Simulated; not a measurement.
**P on a S site in ZnS**

Level of theory: DFT PBE, scalar-relativistic, plane waves, PAW. Run with 420 eV cutoff, 3×3×3 k-mesh, Gaussian smearing of 0.01 eV, collinear spin in charge 0 alone.

Host crystal, relaxed:

```xyz
2
Lattice="0.0000 2.7212 2.7212 2.7212 0.0000 2.7212 2.7212 2.7212 0.0000" Properties=species:S:1:pos:R:3 pbc="T T T"
Zn    0.0000    0.0000    0.0000
S     1.3606    1.3606    1.3606
```

Supercell of 32 atoms, rows in host cell vectors: 3 -1 -1; -1 3 -1; -1 -1 3. Atoms relax at the host's cell, keeping the symmetry that the supercell leaves at the site. The cell is small, so energies carry finite-size errors of tenths of an eV. The host's Kohn–Sham gap is 2.02 eV.

Defect: P on a S site, charge +1.

Command:

```bash
dft run input.yaml --threads 4 --pin off --max-ram 10240MiB --backend cpu --events-out ev --progress --plain --runs-dir out
```

The input:

```yaml
crystal:
  lattice:
    - [-5.4423087484, 5.4423087484, 5.4423087484]
    - [5.4423087484, -5.4423087484, 5.4423087484]
    - [5.4423087484, 5.4423087484, -5.4423087484]
  atoms:
    - { symbol: Zn, position: [0.4958392697, 0.5, 0.0] }
    - { symbol: Zn, position: [0.4995533483, 0.7495533483, 0.750711263] }
    - { symbol: Zn, position: [0.499288737, -0.0011579147, 0.4988420853] }
    - { symbol: Zn, position: [0.7511579147, 0.2504466517, 0.0] }
    - { symbol: Zn, position: [0.4995533483, 0.250711263, 0.2495533483] }
    - { symbol: Zn, position: [0.7511579147, 0.5, 0.7504466517] }
    - { symbol: Zn, position: [0.7488420853, 0.749288737, 0.4988420853] }
    - { symbol: Zn, position: [0.0004466517, 0.0011579147, 0.0] }
    - { symbol: Zn, position: [0.7488420853, -0.0011579147, 0.249288737] }
    - { symbol: Zn, position: [0.0041607303, 0.2541607303, 0.7541607303] }
    - { symbol: Zn, position: [0.0004466517, 0.5, 0.5011579147] }
    - { symbol: Zn, position: [0.25, 0.7458392697, 0.0] }
    - { symbol: Zn, position: [0.000711263, 0.7495533483, 0.2495533483] }
    - { symbol: Zn, position: [0.25, 0.0011579147, 0.7504466517] }
    - { symbol: Zn, position: [0.25, 0.2504466517, 0.5011579147] }
    - { symbol: Zn, position: [0.25, 0.5, 0.2458392697] }
    - { symbol: P, position: [0.25, 0.5, 0.0] }
    - { symbol: S, position: [0.25, 0.7511463738, 0.749755958] }
    - { symbol: S, position: [0.25, 0.0, 0.5] }
    - { symbol: S, position: [0.5011463738, 0.249755958, 0.0] }
    - { symbol: S, position: [0.25, 0.249755958, 0.2511463738] }
    - { symbol: S, position: [0.5011463738, 0.5, 0.749755958] }
    - { symbol: S, position: [0.500244042, 0.750244042, 0.5013904158] }
    - { symbol: S, position: [0.75, 0.0, 0.0] }
    - { symbol: S, position: [0.500244042, 0.0013904158, 0.250244042] }
    - { symbol: S, position: [0.7486095842, 0.2488536262, 0.7488536262] }
    - { symbol: S, position: [0.75, 0.5, 0.5] }
    - { symbol: S, position: [-0.000244042, 0.7511463738, 0.0] }
    - { symbol: S, position: [0.7513904158, 0.750244042, 0.250244042] }
    - { symbol: S, position: [-0.0011463738, -0.0013904158, 0.7488536262] }
    - { symbol: S, position: [-0.0011463738, 0.2488536262, 0.4986095842] }
    - { symbol: S, position: [-0.000244042, 0.5, 0.2511463738] }
  host:
    lattice:
      - [0.0, 2.7211543742, 2.7211543742]
      - [2.7211543742, 0.0, 2.7211543742]
      - [2.7211543742, 2.7211543742, 0.0]
    atoms:
      - { symbol: Zn, position: [0.0, 0.0, 0.0] }
      - { symbol: S, position: [0.25, 0.25, 0.25] }
total_charge: 1
basis:
  ecutwfc: 420
  xc_grid: 2
kpoints:
  mp_grid: { grid: [3, 3, 3], shift: [0.0, 0.0, 0.0] }
hamiltonian:
  xc: pbe
scf:
  occupations: { method: gaussian, width: 0.01 }
output:
  forces: true
  stress: false
  eigenvalues: true
  charged_corrections:
    defect_position: [0.25, 0.5, 0.0]
    epsilon: [[9.3732, 0.0, 0.0], [0.0, 9.3732, 0.0], [0.0, 0.0, 9.3732]]
  write_density: true
  write_potential: true
  elf: true
  volumetric_format: npy
relax:
  adjacent_minimum: "off"
  f_tol: 0.025
  max_steps: 45
```

From the output:

```
Warning: RAYON_NUM_THREADS=4 ignored (pool sized by the plan → 4); use --threads N
Crystal: 32 atoms, lattice volume = 644.777 Å³
Basis set: ecut = 420 eV, 12623 PW (Γ), exchange–correlation on 128×128×128 points (8 copies of the dense FFT grid, shifted against one another)
Bands: 175, of which v1, the nominal top of the filled ones, is band 143 counted from 1 (142 counted from 0)
Symmetry: 24 space group operations
Space group: I-43m (ITA 217), of the structure as read, at distance tolerance 8.6e-5 Å
k-points: 4 of 27 (time reversal used)
relax step   1: F+E_penalty+E_count = -67420.46074283 eV  Δ(F+E_penalty+E_count) = +0.000e0 eV  max|allowed force component| = 1.612e-1 eV/Å  Δτ_max = 0.0000 Å
relax step   2: F+E_penalty+E_count = -67420.47728755 eV  Δ(F+E_penalty+E_count) = -1.654e-2 eV  max|allowed force component| = 9.511e-2 eV/Å  Δτ_max = 0.0129 Å
relax step   3: F+E_penalty+E_count = -67420.48557288 eV  Δ(F+E_penalty+E_count) = -8.285e-3 eV  max|allowed force component| = 1.549e-2 eV/Å  Δτ_max = 0.0229 Å
SCF converged after 14 iterations
Free energy (F): -67420.485573 eV
E sigma→0 (E₀):  -67420.484430 eV
Fermi energy:    5.351003 eV
```

The relaxation gained 0.02 eV in 3 steps. The run took 94 s on 4 threads of Intel(R) Xeon(R) Platinum 8488C (Sapphire Rapids) (shared host), peak memory 2.2 GiB.